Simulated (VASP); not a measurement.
# InAs: molecular dynamics of the melt

InAs, F-43m (no. 216), 32 atoms in the cell. PBE, molecular dynamics; PAW potentials In, As (PBE set).

Ensemble: NVT; Target temperature (K): 1640; Tags of the pair correlation: defaults; Volume scaled by: 0.9.

## Input

INCAR.step1:
```
ALGO = Fast ; EDIFF = 1E-5
ENCUT = 280 ; GGA = PE
IBRION = 0 ; ISIF = 2
ISMEAR = -1 ; ISYM = 0
KPAR = 4 ; LASPH = True
LCHARG = False ; LREAL = Auto
LWAVE = False ; MDALGO = 0
NBLOCK = 5 ; NCORE = 2
NELM = 60 ; NELMIN = 4
NSW = 150 ; POTIM = 3.0
PREC = Normal ; RANDOM_SEED = 574823 0 0
SIGMA = 0.141 ; SMASS = -1
TEBEG = 2670 ; TEEND = 2670
```

INCAR.step2, as INCAR.step1 but for:
```
- NSW = 150
- TEEND = 2670
+ NSW = 100
+ TEEND = 1640
```

INCAR.step3, as INCAR.step2 but for:
```
- MDALGO = 0
- NBLOCK = 5
- NSW = 100
- SMASS = -1
- TEBEG = 2670
+ MDALGO = 2
+ NSW = 250
+ SMASS = 0
+ TEBEG = 1640
```

KPOINTS:
```
k-points
0
Monkhorst-Pack
  2 2 2
```

POSCAR.step1:
```
InAs
1.0
    0.0000000000      5.8276939255      5.8276939255
    5.8276939255      0.0000000000      5.8276939255
   11.6553878510     11.6553878510      0.0000000000
In As
16 16
Direct
    0.0000000000      0.0000000000      0.0000000000
    0.0000000000      0.0000000000      0.2500000000
    0.0000000000      0.0000000000      0.5000000000
    0.0000000000      0.0000000000      0.7500000000
    0.0000000000      0.5000000000      0.0000000000
    0.0000000000      0.5000000000      0.2500000000
    0.0000000000      0.5000000000      0.5000000000
    0.0000000000      0.5000000000      0.7500000000
    0.5000000000      0.0000000000      0.0000000000
    0.5000000000      0.0000000000      0.2500000000
    0.5000000000      0.0000000000      0.5000000000
    0.5000000000      0.0000000000      0.7500000000
    0.5000000000      0.5000000000      0.0000000000
    0.5000000000      0.5000000000      0.2500000000
    0.5000000000      0.5000000000      0.5000000000
    0.5000000000      0.5000000000      0.7500000000
    0.3750000000      0.3750000000      0.1875000000
    0.3750000000      0.3750000000      0.4375000000
    0.3750000000      0.3750000000      0.6875000000
    0.3750000000      0.3750000000      0.9375000000
    0.3750000000      0.8750000000      0.1875000000
    0.3750000000      0.8750000000      0.4375000000
    0.3750000000      0.8750000000      0.6875000000
    0.3750000000      0.8750000000      0.9375000000
    0.8750000000      0.3750000000      0.1875000000
    0.8750000000      0.3750000000      0.4375000000
    0.8750000000      0.3750000000      0.6875000000
    0.8750000000      0.3750000000      0.9375000000
    0.8750000000      0.8750000000      0.1875000000
    0.8750000000      0.8750000000      0.4375000000
    0.8750000000      0.8750000000      0.6875000000
    0.8750000000      0.8750000000      0.9375000000
```

Commands (each step's output is kept before the next begins):
```
cat potpaw_PBE.64/In/POTCAR potpaw_PBE.64/As/POTCAR > POTCAR
cp INCAR.step1 INCAR
cp POSCAR.step1 POSCAR
mpirun -np 8 vasp_std > vasp.out
cp CONTCAR POSCAR
cp INCAR.step2 INCAR
mpirun -np 8 vasp_std > vasp.out
cp CONTCAR POSCAR
cp INCAR.step3 INCAR
mpirun -np 8 vasp_std > vasp.out
```

## Result

- First-shell coordination: As-As 2.5
- Mean pressure (GPa): 5.99
- Mean temperature (K): 1626
- Rise of the mean potential energy above the start (meV/atom): -6.2
- Electronic steps per ionic step after the first: 5.0

Course of the run:

| Time (fs) | Temperature (K) | Potential energy less the first (meV/atom) |
|---|---|---|
| 3 | 1734 | 0.0 |
| 60 | 1423 | -6.8 |
| 117 | 1770 | -19.5 |
| 171 | 1467 | -29.7 |
| 234 | 1693 | -22.5 |
| 291 | 1477 | -11.1 |
| 348 | 2045 | -14.6 |
| 405 | 1328 | -15.1 |
| 462 | 2049 | 6.5 |
| 519 | 1310 | 17.3 |
| 582 | 1522 | 18.3 |
| 636 | 1959 | 52.4 |
| 693 | 1244 | -20.2 |
| 750 | 1758 | -13.4 |

First peak of the pair correlation:

| Pair | Distance (Å) | Height | First minimum (Å) | Coordination |
|---|---|---|---|---|
| As-As | 2.52 | 1.72 | 3.20 | 2.5 |
| As-In | 2.86 | 2.34 |  |  |
| In-In | 2.88 | 1.37 |  |  |

Mean square displacement (Å²):

| Time (fs) | In | As |
|---|---|---|
| 3 | 0.00 | 0.00 |
| 36 | 0.04 | 0.06 |
| 69 | 0.14 | 0.21 |
| 99 | 0.25 | 0.36 |
| 132 | 0.38 | 0.51 |
| 165 | 0.51 | 0.65 |
| 198 | 0.64 | 0.77 |
| 228 | 0.75 | 0.87 |
| 261 | 0.88 | 0.98 |
| 294 | 1.01 | 1.11 |

REPORT:
```
MDALGO =   2
               SCALING =       0
                 CNEXP =     9.000   14.000
           RANDOM_SEED =            574823                0                0

   original number of atomic DOF:         93
   number of independent constraints:      0
   number of active DOF:                  93

========================================
         MD step No.       1
========================================

  >Energies
                    E_tot             E_pot             E_kin               EPS                ES
   e_b>   -0.87203717E+02   -0.10729527E+03    0.69483198E+01    0.00000000E+00    0.13143237E+02

  >Temperature
               T_sim     T_inst
   tmprt>   1640.000   1734.009

  >Thermostat:
           s(n+1) sdot(n+1)      s(n)   sdot(n)        Qs
   s_b>   1.00039   0.00079   1.00000   0.00000   1.36199

           RANDOM_SEED =            574823                0                0

[... steps left out ...]

========================================
         MD step No.     250
========================================

  >Energies
                    E_tot             E_pot             E_kin               EPS                ES
   e_b>   -0.87200837E+02   -0.10772543E+03    0.70454139E+01    0.25712196E+00    0.13222060E+02

  >Temperature
               T_sim     T_inst
   tmprt>   1640.000   1758.239

  >Thermostat:
           s(n+1) sdot(n+1)      s(n)   sdot(n)        Qs
   s_b>   0.98458  -0.02087   1.00600  -0.02197   1.36199

           RANDOM_SEED =            574823                0                0
```

REPORT.step1:
```
RANDOM_SEED =            574823                0                0

           RANDOM_SEED =            574823                0                0

           RANDOM_SEED =            574823                0                0

           RANDOM_SEED =            574823                0                0

           RANDOM_SEED =            574823                0                0

           RANDOM_SEED =            574823                0                0

           RANDOM_SEED =            574823                0                0

           RANDOM_SEED =            574823                0                0

           RANDOM_SEED =            574823                0                0

           RANDOM_SEED =            574823                0                0

           RANDOM_SEED =            574823                0                0

           RANDOM_SEED =            574823                0                0

           RANDOM_SEED =            574823                0                0

           RANDOM_SEED =            574823                0                0

           RANDOM_SEED =            574823                0                0

[... 9 lines left out ...]

           RANDOM_SEED =            574823                0                0

           RANDOM_SEED =            574823                0                0

           RANDOM_SEED =            574823                0                0

           RANDOM_SEED =            574823                0                0

           RANDOM_SEED =            574823                0                0

           RANDOM_SEED =            574823                0                0

           RANDOM_SEED =            574823                0                0

           RANDOM_SEED =            574823                0                0

           RANDOM_SEED =            574823                0                0

           RANDOM_SEED =            574823                0                0

           RANDOM_SEED =            574823                0                0
```

REPORT.step2:
```
RANDOM_SEED =            574823                0                0

           RANDOM_SEED =            574823                0                0

           RANDOM_SEED =            574823                0                0

           RANDOM_SEED =            574823                0                0

           RANDOM_SEED =            574823                0                0

           RANDOM_SEED =            574823                0                0

           RANDOM_SEED =            574823                0                0

           RANDOM_SEED =            574823                0                0

           RANDOM_SEED =            574823                0                0

           RANDOM_SEED =            574823                0                0

           RANDOM_SEED =            574823                0                0

           RANDOM_SEED =            574823                0                0

           RANDOM_SEED =            574823                0                0

           RANDOM_SEED =            574823                0                0

           RANDOM_SEED =            574823                0                0

           RANDOM_SEED =            574823                0                0

           RANDOM_SEED =            574823                0                0

           RANDOM_SEED =            574823                0                0

           RANDOM_SEED =            574823                0                0

           RANDOM_SEED =            574823                0                0

           RANDOM_SEED =            574823                0                0
```

OSZICAR:
```
N       E                     dE             d eps       ncg     rms          rms(c)
DAV:   1     0.413464800495E+03    0.41346E+03   -0.31301E+04  1944   0.768E+02
DAV:   2    -0.610200880697E+02   -0.47448E+03   -0.45622E+03  2249   0.153E+02
DAV:   3    -0.107363260991E+03   -0.46343E+02   -0.44629E+02  2392   0.477E+01
DAV:   4    -0.109035415551E+03   -0.16722E+01   -0.16321E+01  2400   0.905E+00
DAV:   5    -0.109101557424E+03   -0.66142E-01   -0.65851E-01  2520   0.153E+00    0.157E+01
RMM:   6    -0.107635834885E+03    0.14657E+01   -0.19170E+00  1944   0.231E+00    0.916E+00
RMM:   7    -0.107340933036E+03    0.29490E+00   -0.22128E+00  2017   0.239E+00    0.121E+00
RMM:   8    -0.107290497082E+03    0.50436E-01   -0.30298E-01  1954   0.128E+00    0.423E-01
RMM:   9    -0.107293843629E+03   -0.33465E-02   -0.72413E-02  2181   0.533E-01    0.317E-01
RMM:  10    -0.107294874036E+03   -0.10304E-02   -0.13749E-02  2350   0.211E-01    0.223E-01
RMM:  11    -0.107295170282E+03   -0.29625E-03   -0.28697E-03  2149   0.118E-01    0.749E-02
RMM:  12    -0.107295256390E+03   -0.86108E-04   -0.10358E-03  2353   0.603E-02    0.341E-02
[... left out ...]
    249 T=  1704. E= -.87201017E+02 F= -.10781790E+03 E0= -.10731099E+03  EK= 0.68278E+01 SP= 0.14E+02 SK= 0.27E+00
[... last step whole ...]
       N       E                     dE             d eps       ncg     rms          rms(c)
DAV:   1    -0.107724812415E+03    0.93084E-01   -0.31161E-02  3504   0.206E+00    0.223E-02
RMM:   2    -0.107725312450E+03   -0.50003E-03   -0.50878E-03  1947   0.145E-01    0.673E-03
RMM:   3    -0.107725412428E+03   -0.99978E-04   -0.95799E-04  2303   0.584E-02    0.570E-03
RMM:   4    -0.107725429721E+03   -0.17293E-04   -0.17718E-04  2052   0.257E-02    0.443E-03
RMM:   5    -0.107725432808E+03   -0.30870E-05   -0.32501E-05  1390   0.111E-02
    250 T=  1758. E= -.87200837E+02 F= -.10772543E+03 E0= -.10721574E+03  EK= 0.70454E+01 SP= 0.13E+02 SK= 0.26E+00
```

OSZICAR.step1:
```
N       E                     dE             d eps       ncg     rms          rms(c)
DAV:   1     0.446217027940E+03    0.44622E+03   -0.31699E+04  1944   0.766E+02
DAV:   2    -0.801217998248E+02   -0.52634E+03   -0.50762E+03  2399   0.157E+02
DAV:   3    -0.121857854833E+03   -0.41736E+02   -0.41396E+02  2328   0.478E+01
DAV:   4    -0.122783162594E+03   -0.92531E+00   -0.91842E+00  2424   0.754E+00
DAV:   5    -0.122806890400E+03   -0.23728E-01   -0.23669E-01  2368   0.109E+00    0.237E+01
RMM:   6    -0.118206618531E+03    0.46003E+01   -0.54993E+00  1944   0.438E+00    0.138E+01
RMM:   7    -0.117230907765E+03    0.97571E+00   -0.91411E+00  1959   0.547E+00    0.241E+00
RMM:   8    -0.117139282769E+03    0.91625E-01   -0.17726E+00  1944   0.310E+00    0.946E-01
RMM:   9    -0.117098208695E+03    0.41074E-01   -0.24253E-01  1959   0.112E+00    0.710E-01
RMM:  10    -0.117105164672E+03   -0.69560E-02   -0.55608E-02  1970   0.476E-01    0.553E-01
RMM:  11    -0.117101297896E+03    0.38668E-02   -0.63948E-02  1944   0.506E-01    0.258E-01
RMM:  12    -0.117099188141E+03    0.21098E-02   -0.48107E-03  1944   0.202E-01    0.136E-01
[... left out ...]
    149 T=  2733. E= -.95854443E+02 F= -.10680500E+03 E0= -.10631708E+03  EK= 0.10951E+02 SP= 0.00E+00 SK= 0.00E+00
[... last step whole ...]
       N       E                     dE             d eps       ncg     rms          rms(c)
DAV:   1    -0.106905257454E+03   -0.10026E+00   -0.47618E-02  3576   0.277E+00    0.591E-02
RMM:   2    -0.106906630712E+03   -0.13733E-02   -0.13779E-02  1944   0.313E-01    0.283E-02
RMM:   3    -0.106906818189E+03   -0.18748E-03   -0.18393E-03  2162   0.101E-01    0.228E-02
RMM:   4    -0.106906860234E+03   -0.42044E-04   -0.43486E-04  2418   0.424E-02    0.192E-02
RMM:   5    -0.106906866479E+03   -0.62449E-05   -0.70933E-05  1688   0.178E-02
    150 T=  2758. E= -.95855481E+02 F= -.10690687E+03 E0= -.10642011E+03  EK= 0.11051E+02 SP= 0.00E+00 SK= 0.00E+00
```

OSZICAR.step2:
```
N       E                     dE             d eps       ncg     rms          rms(c)
DAV:   1     0.419131391291E+03    0.41913E+03   -0.31299E+04  1944   0.767E+02
DAV:   2    -0.601423271063E+02   -0.47927E+03   -0.46140E+03  2262   0.153E+02
DAV:   3    -0.107278352164E+03   -0.47136E+02   -0.45380E+02  2360   0.481E+01
DAV:   4    -0.108965279077E+03   -0.16869E+01   -0.16449E+01  2408   0.912E+00
DAV:   5    -0.109028071227E+03   -0.62792E-01   -0.62550E-01  2496   0.151E+00    0.162E+01
RMM:   6    -0.107356878637E+03    0.16712E+01   -0.23671E+00  1955   0.253E+00    0.947E+00
RMM:   7    -0.107073371530E+03    0.28351E+00   -0.25109E+00  2019   0.251E+00    0.160E+00
RMM:   8    -0.107016831338E+03    0.56540E-01   -0.37145E-01  2073   0.128E+00    0.739E-01
RMM:   9    -0.106996350791E+03    0.20481E-01   -0.96238E-02  2006   0.666E-01    0.300E-01
RMM:  10    -0.106998098012E+03   -0.17472E-02   -0.23760E-02  2256   0.297E-01    0.200E-01
RMM:  11    -0.106998521536E+03   -0.42352E-03   -0.44053E-03  2306   0.139E-01    0.102E-01
RMM:  12    -0.106998623545E+03   -0.10201E-03   -0.94996E-04  2254   0.689E-02    0.367E-02
[... left out ...]
     99 T=  1702. E= -.10034649E+03 F= -.10716818E+03 E0= -.10669140E+03  EK= 0.68217E+01 SP= 0.00E+00 SK= 0.00E+00
[... last step whole ...]
       N       E                     dE             d eps       ncg     rms          rms(c)
DAV:   1    -0.107224471189E+03   -0.56292E-01   -0.29842E-02  3486   0.189E+00    0.175E-02
RMM:   2    -0.107224926424E+03   -0.45524E-03   -0.46807E-03  1949   0.138E-01    0.666E-03
RMM:   3    -0.107225024037E+03   -0.97613E-04   -0.92143E-04  2316   0.567E-02    0.643E-03
RMM:   4    -0.107225039740E+03   -0.15703E-04   -0.16162E-04  1998   0.246E-02    0.522E-03
RMM:   5    -0.107225042544E+03   -0.28047E-05   -0.32079E-05  1338   0.110E-02
    100 T=  1716. E= -.10034693E+03 F= -.10722504E+03 E0= -.10675094E+03  EK= 0.68781E+01 SP= 0.00E+00 SK= 0.00E+00
```

Limits: 750 fs of 32 atoms are too short for converged averages.

VASP 6.6.1 took 10510 s on 8 cores (Intel Xeon Platinum 8375C @ 2.90GHz (Ice Lake)), a shared host.
